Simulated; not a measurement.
Density of states of Ti2Ga (P6_3/mmc, a = 4.530 Å, b = 4.530 Å, c = 5.470 Å, α = 90.00°, β = 90.00°, γ = 120.00°), in states per eV and primitive cell, averaged over bins of 0.5 eV. The calculation used DFT PBE, scalar-relativistic, plane waves, PAW.

Cutoff 420 eV; k points 9×9×8 on the computed 6-atom cell (Γ-centred); Gaussian smearing, width 0.10 eV; no spin polarisation.

The cell is relaxed at this level. The states (both spins) are summed by tetrahedra on a 14×14×12 mesh at the self-consistent density. Energies are bin centres; the table starts no lower than −8 eV and ends at 6 eV, or lower where the solved bands end.

It is a metal at this level.

| E − E_F (eV) | total | Ti 3d | Ga 4p | Ti 4s | Ga 4s |
| --- | --- | --- | --- | --- | --- |
| -7.80 | 0.70 | 0.01 | 0.04 | 0.32 | 0.27 |
| -7.30 | 1.05 | 0.05 | 0.08 | 0.39 | 0.47 |
| -6.80 | 1.61 | 0.14 | 0.12 | 0.42 | 0.86 |
| -6.30 | 3.19 | 0.62 | 0.16 | 0.31 | 2.00 |
| -5.80 | 0.98 | 0.28 | 0.03 | 0.05 | 0.60 |
| -5.30 | 0.00 | 0.00 | 0.00 | 0.00 | 0.00 |
| -4.80 | 0.00 | 0.00 | 0.00 | 0.00 | 0.00 |
| -4.30 | 0.02 | 0.00 | 0.01 | 0.01 | 0.00 |
| -3.80 | 2.18 | 0.48 | 0.89 | 0.56 | 0.08 |
| -3.30 | 2.47 | 0.75 | 0.99 | 0.42 | 0.15 |
| -2.80 | 2.31 | 0.85 | 0.91 | 0.31 | 0.12 |
| -2.30 | 3.19 | 1.53 | 1.20 | 0.30 | 0.06 |
| -1.80 | 5.10 | 2.70 | 1.85 | 0.38 | 0.04 |
| -1.30 | 7.07 | 4.48 | 2.21 | 0.17 | 0.03 |
| -0.80 | 3.86 | 2.78 | 0.80 | 0.09 | 0.04 |
| -0.30 | 8.93 | 8.02 | 0.47 | 0.12 | 0.03 |
| 0.20 | 4.92 | 4.35 | 0.28 | 0.08 | 0.03 |
| 0.70 | 5.28 | 4.82 | 0.20 | 0.14 | 0.01 |
| 1.20 | 7.47 | 6.82 | 0.33 | 0.11 | 0.03 |

The columns after the total are the main Löwdin projections on the occupied valence shells of the potentials; 3 others are left out. The rest of the total lies in those, in shells that are empty in the free atom, which aren't projected, and between the atoms.

Timing: 3 timed runs behind this (inputs of 2 to 6 atoms) took 5.6 to 99 s of wall time each, on 1 to 4 threads (processor not recorded). Among them: PBE single point, 99 s on one thread. The program was a development build.
